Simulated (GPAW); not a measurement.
# TiB2 (P6/mmm) in GPAW: further runs

The runs below take TiB2 through relaxation of cell and atoms, single point, with PBEsol+D4, PBE.

All numbers are computed with GPAW 26.7.0; they aren't measurements. Logs are shortened: lines on timing, memory, paths and dates and some standing lists are left out, and cuts for length are marked. The log counts tension as positive stress, the text compression.

### 1 Starting point

It takes space group P6/mmm (No. 191, hexagonal). The conventional cell has a = 3.029 Å, b = 3.029 Å, c = 3.228 Å, α = 90.00°, β = 90.00°, γ = 120.00°. Ti (site symmetry 6/mmm) has 12 B at 2.38 Å as nearest neighbours. Around B (site symmetry -6m2) lie 3 B at 1.75 Å.

### 2 Relaxation of cell and atoms, PBEsol+D4

run.py

```python
from ase import Atoms
from ase.calculators.mixing import SumCalculator
from ase.filters import FrechetCellFilter
from ase.io import write
from ase.optimize import BFGS
from dftd4.ase import DFTD4
from gpaw import GPAW, PW, setup_paths

setup_paths.insert(0, '.')

atoms = Atoms(['Ti', 'B', 'B'],
              cell=[[3.0292, 0.0, 0.0],
                    [-1.5146, 2.6233641531, 0.0],
                    [0.0, 0.0, 3.2284]],
              scaled_positions=[[0.0, 0.0, 0.0],
                                [0.6666666667, 0.3333333333, 0.5],
                                [0.3333333333, 0.6666666667, 0.5]],
              pbc=True)

calc = GPAW(mode=PW(800),
            xc='PBEsol',
            kpts={'size': (7, 7, 6), 'gamma': True},
            occupations={'name': 'fermi-dirac', 'width': 0.05},
            nbands=20,
            convergence={'density': 1e-05, 'forces': 0.0001},
            maxiter=150,
            txt='gpaw.txt')
atoms.calc = SumCalculator([calc, DFTD4(method='pbesol')])
opt = BFGS(FrechetCellFilter(atoms), trajectory='relax.traj', logfile='-')
done = opt.run(fmax=0.02, steps=60)
calc.write('gs.gpw')
write('result.traj', atoms)
print('Converged:', done)
print('Cell:', atoms.cell.cellpar().round(4))
print('Volume:', round(atoms.get_volume(), 4))
print(atoms.get_scaled_positions().round(5))
```

Potentials or basis: PAW data sets generated in the run's folder for this functional, pw.

Started as:

```
gpaw-setup -f PBEsol B Ti
OMP_NUM_THREADS=1 python run.py
```

gpaw.txt:

```text
__  _  _
 | _ |_)|_||  |
 |__||  | ||/\| - 26.7.0

Input parameters:
  mode=PW(ecut=800.0),
  convergence={'density': 1e-05, 'forces': 0.0001},
  kpts=MonkhorstPack(size=(7, 7, 6), gamma=True),
  maxiter=150,
  nbands=20,
  occupations=Occupations(name='fermi-dirac', width=0.05),
  xc=XC(name='PBEsol')

Diagonalizing LCAO Hamiltonian
Converting LCAO to pw mode

         B  B

       Ti

Atoms  # Å, Bohr magnetons
|   | symbol |         x |        y |        z |    initial magnetic moments |
|---|--------|-----------|----------|----------|-----------------------------|
| 0 |     Ti |  0.000000 | 0.000000 | 0.000000 | ( 0.0000,  0.0000,  0.0000) |
| 1 |      B |  1.514600 | 0.874455 | 1.614200 | ( 0.0000,  0.0000,  0.0000) |
| 2 |      B | -0.000000 | 1.748909 | 1.614200 | ( 0.0000,  0.0000,  0.0000) |

Unit cell  # Å
| periodic |         x |        y |        z |  lengths |     angles |
|----------|-----------|----------|----------|----------|------------|
|      yes |  3.029200 | 0.000000 | 0.000000 | 3.029200 |  90.000000 |
|      yes | -1.514600 | 2.623364 | 0.000000 | 3.029200 |  90.000000 |
|      yes |  0.000000 | 0.000000 | 3.228400 | 3.228400 | 120.000000 |

Number of symmetries: 24
Symmetry operations  # r_c * U_cc + t_c -> r_c
|    | kind |            matrix            |
|----|------|------------------------------|
|  0 |  σ   |  1, 1, 0,  0,-1, 0,  0, 0, 1 |
|  1 |  C2  |  1, 1, 0,  0,-1, 0,  0, 0,-1 |
|  2 |  C6  |  1, 1, 0, -1, 0, 0,  0, 0, 1 |
|  3 |  S6  |  1, 1, 0, -1, 0, 0,  0, 0,-1 |
|  4 |  E   |  1, 0, 0,  0, 1, 0,  0, 0, 1 |
|  5 |  σ   |  1, 0, 0,  0, 1, 0,  0, 0,-1 |
|  6 |  σ   |  1, 0, 0, -1,-1, 0,  0, 0, 1 |
|  7 |  C2  |  1, 0, 0, -1,-1, 0,  0, 0,-1 |
|  8 |  σ   |  0, 1, 0,  1, 0, 0,  0, 0, 1 |
|  9 |  C2  |  0, 1, 0,  1, 0, 0,  0, 0,-1 |
| 10 |  C3  |  0, 1, 0, -1,-1, 0,  0, 0, 1 |
| 11 |  S3  |  0, 1, 0, -1,-1, 0,  0, 0,-1 |
| 12 |  C6  |  0,-1, 0,  1, 1, 0,  0, 0, 1 |
| 13 |  S6  |  0,-1, 0,  1, 1, 0,  0, 0,-1 |
| 14 |  σ   |  0,-1, 0, -1, 0, 0,  0, 0, 1 |
| 15 |  C2  |  0,-1, 0, -1, 0, 0,  0, 0,-1 |
| 16 |  σ   | -1, 0, 0,  1, 1, 0,  0, 0, 1 |
| 17 |  C2  | -1, 0, 0,  1, 1, 0,  0, 0,-1 |
| 18 |  C2  | -1, 0, 0,  0,-1, 0,  0, 0, 1 |
| 19 |  i   | -1, 0, 0,  0,-1, 0,  0, 0,-1 |
| 20 |  C3  | -1,-1, 0,  1, 0, 0,  0, 0, 1 |
| 21 |  S3  | -1,-1, 0,  1, 0, 0,  0, 0,-1 |
[... 187 lines left out ...]
|         15 |        18.340 |     0.000 |
|         16 |        20.497 |     0.000 |
|        ... |               |           |
|         19 |        35.356 |     0.000 |

No gap
No difference between direct/indirect transitions

Stress tensor  # eV/Ang^3
|         x |         y |        z |
|-----------|-----------|----------|
|  0.022220 | -0.000000 | 0.000000 |
| -0.000000 |  0.022220 | 0.000000 |
|  0.000000 |  0.000000 | 0.042582 |

Forces  # eV/Ang
|       x |        y |       z |
|---------|----------|---------|
| 0.00000 | -0.00000 | 0.00000 |  # Ti   0
| 0.00000 |  0.00000 | 0.00000 |  # B    1
| 0.00000 | -0.00000 | 0.00000 |  # B    2

Diagonalizing LCAO Hamiltonian
Converting LCAO to pw mode

         B  B

       Ti

Atoms  # Å, Bohr magnetons
|   | symbol |        x |         y |        z |    initial magnetic moments |
|---|--------|----------|-----------|----------|-----------------------------|
| 0 |     Ti | 0.000000 | -0.000000 | 0.000000 | ( 0.0000,  0.0000,  0.0000) |
| 1 |      B | 1.511742 |  0.872805 | 1.609371 | ( 0.0000,  0.0000,  0.0000) |
| 2 |      B | 0.000000 |  1.745609 | 1.609371 | ( 0.0000,  0.0000,  0.0000) |

Unit cell  # Å
| periodic |         x |        y |         z |  lengths |     angles |
|----------|-----------|----------|-----------|----------|------------|
|      yes |  3.023483 | 0.000001 |  0.000000 | 3.023483 |  90.000000 |
|      yes | -1.511741 | 2.618413 | -0.000000 | 3.023483 |  90.000000 |
|      yes |  0.000000 | 0.000000 |  3.218742 | 3.218742 | 119.999979 |

Number of symmetries: 8
Symmetry operations  # r_c * U_cc + t_c -> r_c
|   | kind |            matrix            |
|---|------|------------------------------|
| 0 |  E   |  1, 0, 0,  0, 1, 0,  0, 0, 1 |
| 1 |  σ   |  1, 0, 0,  0, 1, 0,  0, 0,-1 |
| 2 |  σ   |  0, 1, 0,  1, 0, 0,  0, 0, 1 |
| 3 |  C2  |  0, 1, 0,  1, 0, 0,  0, 0,-1 |
| 4 |  σ   |  0,-1, 0, -1, 0, 0,  0, 0, 1 |
| 5 |  C2  |  0,-1, 0, -1, 0, 0,  0, 0,-1 |
| 6 |  C2  | -1, 0, 0,  0,-1, 0,  0, 0, 1 |
| 7 |  i   | -1, 0, 0,  0,-1, 0,  0, 0,-1 |
[... 185 lines left out ...]
|         15 |        18.465 |     0.000 |
|         16 |        20.680 |     0.000 |
|        ... |               |           |
|         19 |        35.587 |     0.000 |

No gap
No difference between direct/indirect transitions

Stress tensor  # eV/Ang^3
|        x |        y |        z |
|----------|----------|----------|
| 0.011853 | 0.000001 | 0.000000 |
| 0.000001 | 0.011854 | 0.000000 |
| 0.000000 | 0.000000 | 0.031937 |

Forces  # eV/Ang
|        x |        y |       z |
|----------|----------|---------|
|  0.00000 |  0.00000 | 0.00000 |  # Ti   0
|  0.00000 | -0.00000 | 0.00000 |  # B    1
| -0.00000 |  0.00000 | 0.00000 |  # B    2
[... 242 lines left out ...]
         B
            B

       Ti

Atoms  # Å, Bohr magnetons
|   | symbol |         x |        y |        z |    initial magnetic moments |
|---|--------|-----------|----------|----------|-----------------------------|
| 0 |     Ti | -0.000000 | 0.000000 | 0.000000 | ( 0.0000,  0.0000,  0.0000) |
| 1 |      B |  1.500027 | 0.866043 | 1.585855 | ( 0.0000,  0.0000,  0.0000) |
| 2 |      B |  0.000002 | 1.732083 | 1.585855 | ( 0.0000,  0.0000,  0.0000) |

Unit cell  # Å
| periodic |         x |         y |        z |  lengths |     angles |
|----------|-----------|-----------|----------|----------|------------|
|      yes |  3.000051 |  0.000003 | 0.000000 | 3.000051 |  90.000000 |
|      yes | -1.500022 |  2.598122 | 0.000000 | 3.000051 |  90.000000 |
|      yes |  0.000000 | -0.000000 | 3.171709 | 3.171709 | 119.999867 |
[... 684 lines left out ...]
Forces  # eV/Ang
|        x |        y |       z |
|----------|----------|---------|
|  0.00000 | -0.00000 | 0.00000 |  # Ti   0
| -0.00001 |  0.00000 | 0.00000 |  # B    1
|  0.00001 | -0.00000 | 0.00000 |  # B    2

# Writing to gs.gpw (mode='')
```

It took 81 s on 1 thread of Intel Xeon 6975P-C (Granite Rapids), shared host; peak memory 0.31 GiB.

Results:

```yaml
Free_energy: -25.3598 eV
Relaxed_volume: 8.25 Å³/atom
Relaxed_cell: a = 3.008 Å, b = 3.008 Å, c = 3.158 Å, α = 90.00°, β = 90.00°, γ = 120.00°
Space_group_after_relaxing_to_0.05_Å: P6/mmm (No. 191)
Energy_gained_by_relaxing: 9.0 meV/atom
Ionic_steps: 6
Pressure_after_relaxing: -0.1 GPa
Band_gap_on_the_k_mesh: none (metal or under the smearing width)
Dispersion_energy_per_atom: -0.206 eV
```

Step by step:
```tsv
step	energy change (eV)	largest force (eV/Å)	pressure (GPa)	volume (Å³)
1	0.0000	0.0000	-8.88	25.66
2	-0.0087	0.0000	-7.27	25.48
3	-0.0254	0.0000	0.70	24.70
4	-0.0259	0.0000	0.42	24.72
5	-0.0271	0.0000	-0.28	24.76
6	-0.0271	0.0000	-0.10	24.74
```

Final structure:
```yaml
crystal:
  lattice:
    - [3.00782, 0.00000, 0.00000]
    - [-1.50391, 2.60485, 0.00000]
    - [0.00000, 0.00000, 3.15823]
  atoms:
    - { symbol: Ti, position: [0.00000, 0.00000, 0.00000] }
    - { symbol: B, position: [0.66667, 0.33333, 0.50000] }
    - { symbol: B, position: [0.33333, 0.66667, 0.50000] }
```

Caveat: the real-space grid changes only in steps as the cell moves; pairwise dispersion overbinds metals, which lowers pressure and volume.

### 3 Single point, PBE

run.py

```python
from ase import Atoms
from ase.dft.bandgap import bandgap
from ase.io import write
from ase.units import GPa
from gpaw import GPAW, PW

atoms = Atoms(['Ti', 'B', 'B'],
              cell=[[3.0292, 0.0, 0.0],
                    [-1.5146, 2.6233641531, 0.0],
                    [0.0, 0.0, 3.2284]],
              scaled_positions=[[0.0, 0.0, 0.0],
                                [0.6666666667, 0.3333333333, 0.5],
                                [0.3333333333, 0.6666666667, 0.5]],
              pbc=True)

calc = GPAW(mode=PW(600),
            xc='PBE',
            kpts={'size': (8, 8, 7), 'gamma': True},
            occupations={'name': 'fermi-dirac', 'width': 0.05},
            nbands=20,
            maxiter=120,
            txt='gpaw.txt')
atoms.calc = calc
energy = atoms.get_potential_energy()
forces = atoms.get_forces()
stress = atoms.get_stress()
calc.write('gs.gpw')
write('result.traj', atoms)
print(f'Energy: {energy:.6f} eV')
print('Forces (eV/A):')
print(forces.round(4))
print('Stress (GPa):', (stress / GPa).round(3))
print('Fermi level:', round(calc.get_fermi_level(), 4), 'eV')
print(f'Gap: {bandgap(calc)[0]:.4f} eV, direct: {bandgap(calc, direct=True)[0]:.4f} eV')
```

Potentials or basis: GPAW PAW data sets (gpaw-data 1.2.1), pw.

Started as:

```
OMP_NUM_THREADS=1 python run.py
```

gpaw.txt:

```text
__  _  _
 | _ |_)|_||  |
 |__||  | ||/\| - 26.7.0

Input parameters:
  mode=PW(ecut=600.0),
  kpts=MonkhorstPack(size=(8, 8, 7), gamma=True),
  maxiter=120,
  nbands=20,
  occupations=Occupations(name='fermi-dirac', width=0.05),
  xc=XC(name='PBE')

Diagonalizing LCAO Hamiltonian
Converting LCAO to pw mode

         B  B

       Ti

Atoms  # Å, Bohr magnetons
|   | symbol |         x |        y |        z |    initial magnetic moments |
|---|--------|-----------|----------|----------|-----------------------------|
| 0 |     Ti |  0.000000 | 0.000000 | 0.000000 | ( 0.0000,  0.0000,  0.0000) |
| 1 |      B |  1.514600 | 0.874455 | 1.614200 | ( 0.0000,  0.0000,  0.0000) |
| 2 |      B | -0.000000 | 1.748909 | 1.614200 | ( 0.0000,  0.0000,  0.0000) |

Unit cell  # Å
| periodic |         x |        y |        z |  lengths |     angles |
|----------|-----------|----------|----------|----------|------------|
|      yes |  3.029200 | 0.000000 | 0.000000 | 3.029200 |  90.000000 |
|      yes | -1.514600 | 2.623364 | 0.000000 | 3.029200 |  90.000000 |
|      yes |  0.000000 | 0.000000 | 3.228400 | 3.228400 | 120.000000 |

Number of symmetries: 24
[... 175 lines left out ...]
Energy contributions:
  Kinetic:          20.718606
  Coulomb:         -18.828241
  Zero:              0.042123
  External:          0.000000
  Xc:              -25.170472
  Entropy:          -0.000587
  Spinorbit:         0.000000
  ----------------------------
  Free energy:     -23.238571
  Extrapolated:    -23.238278

dipole moment: (-4.821335, -8.350797, -10.276772)  # |e|*Ang

Fermi level: 11.532
Eigenvalues  # (at kpt = [0.000, 0.000, 0.000])
| band index |      eig [eV] | occ [0-2] |
|------------|---------------|-----------|
|          0 |       -45.456 |     2.000 |
|          1 |       -21.826 |     2.000 |
|          2 |       -21.505 |     2.000 |
|          3 |       -21.505 |     2.000 |
|          4 |        -2.034 |     2.000 |
|          5 |         8.867 |     2.000 |
[... 9 lines left out ...]
|         15 |        18.390 |     0.000 |
|         16 |        20.591 |     0.000 |
|        ... |               |           |
|         19 |        35.445 |     0.000 |

No gap
No difference between direct/indirect transitions

Forces  # eV/Ang
|        x |        y |       z |
|----------|----------|---------|
| -0.00000 |  0.00000 | 0.00000 |  # Ti   0
| -0.00000 | -0.00000 | 0.00000 |  # B    1
|  0.00000 | -0.00000 | 0.00000 |  # B    2

Stress tensor  # eV/Ang^3
|         x |         y |        z |
|-----------|-----------|----------|
| -0.005150 | -0.000000 | 0.000000 |
| -0.000000 | -0.005150 | 0.000000 |
|  0.000000 |  0.000000 | 0.005216 |

# Writing to gs.gpw (mode='')
```

stdout:

```text
Energy: -23.238278 eV
Forces (eV/A):
[[-0.  0.  0.]
 [-0. -0.  0.]
 [ 0. -0.  0.]]
Stress (GPa): [-0.825 -0.825  0.836  0.     0.    -0.   ]
Fermi level: 11.5322 eV
Gap: 0.0000 eV, direct: 0.0000 eV
```

It took 35 s on 1 thread of Intel Xeon at 2.50GHz (Skylake/Cascade Lake), shared host; peak memory 0.15 GiB.

What came out:

```
Free energy            : -23.2386 eV
Pressure               : 0.3 GPa
Band gap on the k mesh : none (metal or under the smearing width)
```

Stress tensor (GPa, compression positive):
```
 0.83  0.00  0.00
 0.00  0.83  0.00
 0.00  0.00 -0.84
```

Caveat: the cutoff is short for stress and forces, so pressures can be off by a GPa or more.
